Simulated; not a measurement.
**SiC (P6_3mc): all-electron LAPW single point, by script**

A script is to give an all-electron LAPW single point; the system is SiC (P6_3mc).

Program: an electronic-structure code through its Python package. Level of theory: DFT LDA, all-electron LAPW. These are calculated values, not measurements.

**Experimental background.**

The hexagonal space group P6₃mc covers several stackings of SiC, so each value below belongs to the polytype named.

For 6H at 292 K, polarised infrared reflectance puts the E1(TO) mode at 797.5 cm⁻¹ and the LO mode for E ⊥ c at a wavelength of 10.26 µm [2]. The TO value is a one-oscillator fit to a gray crystal, with reflectance scaled to a 97% maximum; the colour is linked to impurities that should not affect the main band [2].

For E ∥ c, A1(TO) is fitted at 787.8 cm⁻¹; its position is hard to constrain but clearly below that for E ⊥ c [2]. The corresponding A1(LO) is 966.9 cm⁻¹ with one oscillator and 968.9 cm⁻¹ with four [2]. Compiled 6H dielectric constants along c are 10.03 (static) and 6.70 (high-frequency) [3]. Their ratio, about 1.5, matches the squared LO/TO frequency ratio; this is a consistency check rather than independent support, since static constants of SiC are commonly derived from phonon frequencies by this very relation.

The four-oscillator fit adds weak features at 836.0 (broad), 883.7 and 888.5 cm⁻¹; the source suggests that impurities are connected with the strength of the folded modes [2]. A synthetic moissanite gem shows a further weak mode at 970.0 cm⁻¹ for E ⊥ c, which the source finds consistent with zone folding [2].

Hard X-ray photoemission from n-type 4H wafers, through about 10 nm of annealed SiO₂ on the Si face, gives C 1s at 282.7 eV, alike for four annealing atmospheres [6]. For the N₂-annealed sample, Si 1s lies at 1840.5 ± 0.1 eV, and Si 2s at 151.8 and 151.9 ± 0.1 eV with 6 and 4 keV photons [6]. These energies depend on the Fermi level, so splittings compare better with theory than absolute positions.

Compiled 6H bond lengths are 1.886 Å (three bonds) and 1.894 Å (along the stacking axis) [7]. Compiled cyclotron-resonance masses for 6H are 0.66 ± 0.02 (perpendicular) and 1.85 ± 0.03 m₀ (parallel) for holes, and 0.48 ± 0.02 m₀ for electrons (perpendicular) [8].

The compiled 6H indirect gap, 3.02 eV, is labelled room temperature [4] but matches the known low-temperature excitonic gap. Zero-point motion and exciton binding both place such an edge below a static quasiparticle gap.

Raman lines of a natural 6H grain from siliceous breccia include A1(LO) at 963.0 ± 0.3 cm⁻¹, below both infrared results, and E2(TO) at 762.0 and 783.0 ± 0.3 cm⁻¹ [1]. The E2 lines are unusual, lying some 5 cm⁻¹ below their customary positions.

Several compiled values are doubtful. The 4H c axis of 10.053 Å [3] is roughly 0.3% short. The 6H expansion along a, 4.3 × 10⁻⁶ /K [5], is too high for room temperature, where about 3 × 10⁻⁶ /K is usual. The 4H exciton binding energy of 35 meV [9] compares with a usual 20 meV. The 6H "optical phonon energy" of 0.104 eV [10] falls between the zone-centre TO and LO energies and represents neither.

Sources

[1] "Insight into the structural, elastic and electronic properties of a new orthorhombic 6O-SiC polytype" (2020, doi:10.1038/s41598-020-64415-4)
[2] "Optical properties of silicon carbide for astrophysical applications I. New laboratory infrared reflectance spectra and optical constants" (2008, arXiv:0803.1210)
[3] a printed reference work, on basic parameters of silicon carbide polytypes
[4] a printed reference work, on semiconductor band gaps, excitons and lattice parameters
[5] a printed reference work, on material properties of III-nitride semiconductors and SiC
[6] "Effects of nitridation on SiC/SiO$_2$ structures studied by hard X-ray photoelectron spectroscopy" (2019, arXiv:1912.06592)
[7] a printed reference work, on structural, mechanical and thermal properties of silicon carbide polytypes
[8] a printed reference work, on effective masses and transport in group IV semiconductors
[9] a printed reference work, on zinc oxide ultraviolet photodetectors and wide-gap semiconductors
[10] a printed reference work, on MESFET devices and semiconductor material properties

Compared below:

From “Silicon carbide diodes for neutron detection”, 2020, arxiv:2009.14696, for a bulk crystal of SiC: band gap 3.02 eV.

The runs below are set against these values where they give the same quantity.

**1. The structure**

It takes space group P6_3mc (No. 186, hexagonal). The conventional cell has a = 3.076 Å, b = 3.076 Å, c = 5.048 Å, α = 90.00°, β = 90.00°, γ = 120.00°. Si (site symmetry 3m) is surrounded by 4 C at 1.87 to 1.94 Å. Around C (site symmetry 3m) lie 4 Si at 1.87 to 1.94 Å.

The script reads sic.cif:

```cif
data_SiC
_cell_length_a 3.076000
_cell_length_b 3.076000
_cell_length_c 5.048000
_cell_angle_alpha 90.00000
_cell_angle_beta 90.00000
_cell_angle_gamma 120.00000
_symmetry_space_group_name_H-M 'P 1'
_symmetry_Int_Tables_number 1
loop_
_symmetry_equiv_pos_as_xyz
'x, y, z'
loop_
_atom_site_label
_atom_site_type_symbol
_atom_site_fract_x
_atom_site_fract_y
_atom_site_fract_z
Si1 Si    0.333333    0.666667    0.000000
Si2 Si    0.666667    0.333333    0.500000
C3 C    0.333333    0.666667    0.385000
C4 C    0.666667    0.333333    0.885000
```

**2. Script**

Contents of run_lapw.py:

```python
"""All-electron LAPW single point of SiC."""

import warnings

import dft as az
from ase.io import read
import numpy as np

warnings.simplefilter("ignore", az.DeckWarning)

atoms = read("sic.cif")
cell = az.Crystal.from_ase(atoms)

model = (
    cell.calculation()
    .functional(az.Functional.LDA)
    .kpoints(mesh=(12, 12, 6))
    .occupations("fixed")
    .scf(tolerance=1e-09)
    .pseudopotentials("all_electron", lapw=True)
    .stress()
)
session = model.session()
planned = session.plan(threads=1)
done = planned.execute()
summary = done.report

energy = summary["free_energy_ev"]
print("F of the SiC cell: {:.6f} eV = {:.6f} Ry = {:.6f} Ha".format(energy, energy / 13.605693, energy / 27.211386))
print("Fermi level {:.4f} eV, {} k-points, {} symmetry operations".format(summary["fermi_energy_ev"], summary["n_kpoints"], summary["n_symmetry_ops"]))

# the stress is positive in compression
stress = np.array(summary["stress_gpa"])
print(f"pressure {np.trace(stress) / 3:.3f} GPa")
print("stress tensor, GPa, positive in compression")
print(np.round(stress, 3) + 0.0)

errors = summary["lapw_basis_errors"]
print(f"estimated basis error {1000 * errors['total_ev_per_atom']:.3f} meV/atom, target {1000 * errors['basis_error_target_ev_per_atom']:.3f}")
for sphere in errors["spheres"]:
    print(f"  {sphere['species']:2s} muffin-tin radius {sphere['muffin_tin_radius_ang']:.3f} A, core shells {sphere['core_shells']}")
```

**3. The run**

The run is started by

```
$ python run_lapw.py
```

What it wrote:

```text
F of the SiC cell: -17789.345084 eV = -1307.492759 Ry = -653.746380 Ha
Fermi level 10.8291 eV, 76 k-points, 12 symmetry operations
pressure -3.995 GPa
stress tensor, GPa, positive in compression
[[-2.59   0.     0.   ]
 [ 0.    -2.59   0.   ]
 [ 0.     0.    -6.806]]
estimated basis error 0.132 meV/atom, target 0.250
  C  muffin-tin radius 0.874 A, core shells 0
  Si muffin-tin radius 0.994 A, core shells 1
```

Run time: 44 s. Hardware: 1 thread of Intel Xeon Platinum 8259CL at 2.50GHz (Skylake/Cascade Lake), shared host; peak memory 0.61 GiB.

**4. The run's own record**

From the engine's report, whether the script printed it or not:

```csv
item,value
SCF cycles in all,7
k-points solved,76
plane waves,809
bands,22
valence electrons,36
free energy (eV),-17789.34508
Fermi level (eV),10.829
"lowest empty less highest filled level on the mesh, by band count (eV)",2.212
pressure (GPa; positive when compressed),-4.00
```

**5. Results**

| quantity | value |
| --- | --- |
| free energy | -17789.3451 eV (-4447.3363 eV/atom) |
| gap on the mesh | 2.21 eV |
| pressure | -4.00 GPa |

**Reading.** On the mesh the gap is 2.21 eV; the true edges may lie between its points. A measured gap of SiC is 3.02 eV (quoted in “Silicon carbide diodes for neutron detection”, 2020, arxiv:2009.14696); the calculated 2.21 eV misses it by -26.7 %. 3 values of this kind are on record in papers (3.02 to 3.33 eV); this one was drawn at random among those near their median. The measured c of this compound is far from this cell's, so the row may belong to another stacking. Semilocal functionals underestimate gaps, which is the main cause of such a shortfall; excitons and temperature, left out, lower measured gaps and so can't explain it. The pressure of -4.0 GPa means that the cell would shrink if relaxed at this level. Reading the output:
- All-electron totals depend on functional, relativistic treatment and basis; only differences at equal settings carry meaning.
- With fixed filling the reported Fermi level is the top filled level among the k-points of the SCF.
- Only differences from the Fermi energy are physical; the zero of the scale is a convention.
